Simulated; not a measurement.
Rough cost of magnetic runs on MnAu2 (I4/mmm), 2 threads of Arm Neoverse V1, on a shared host.

```yaml
crystal:
  lattice:
    - [-1.68150, 1.68150, 4.29600]
    - [1.68150, -1.68150, 4.29600]
    - [1.68150, 1.68150, -4.29600]
  atoms:
    - { symbol: Mn, position: [0.00000, 0.00000, 0.00000] }
    - { symbol: Au, position: [0.35000, 0.35000, 0.00000] }
    - { symbol: Au, position: [0.65000, 0.65000, 0.00000] }
```

| run | functional, mesh | k points solved | bands | iterations | wall time (s) | peak memory (GiB) |
| --- | --- | --- | --- | --- | --- | --- |
| PAW: total moment held at 0 μB | PBE, 14×14×14 | 244 | 32 | 12 | 15 | 0.67 |
| PAW: free moments from the typed start | PBE, 14×14×14 | 244 | 35 | 13 | 43 | 0.77 |
| PAW: total moment held at 4.61 μB | PBE, 14×14×14 | 244 | 35 | 12 | 42 | 0.77 |
| AE-PAW: total moment held at 1.6 μB | PBE, 14×14×14 | 244 | 33 | 28 | 150 | 1.9 |
| LAPW: no spin polarisation | PBE, 14×14×14 | 244 | 61 | 14 | 170 | 1.8 |
| PAW: total moment held at 2.41 μB | PBE, 14×14×14 | 244 | 34 | 14 | 41 | 0.75 |
| LAPW: total moment held at 1.6 μB | PBE, 14×14×14 | 244 | 62 | 33 | 670 | 2.8 |
| PAW: no spin polarisation | PBE, 14×14×14 | 244 | 32 | 7 | 11 | 0.53 |
| PAW: total moment held at 0.8 μB | PBE, 14×14×14 | 244 | 33 | 27 | 60 | 0.74 |

Problem. Roughly how much dearer is an iteration by LAPW than by PAW among the runs with the first row's mesh and spin treatment (collinear)?

Solution. About 7 times (medians of wall time over iterations; times from a shared host are rough).
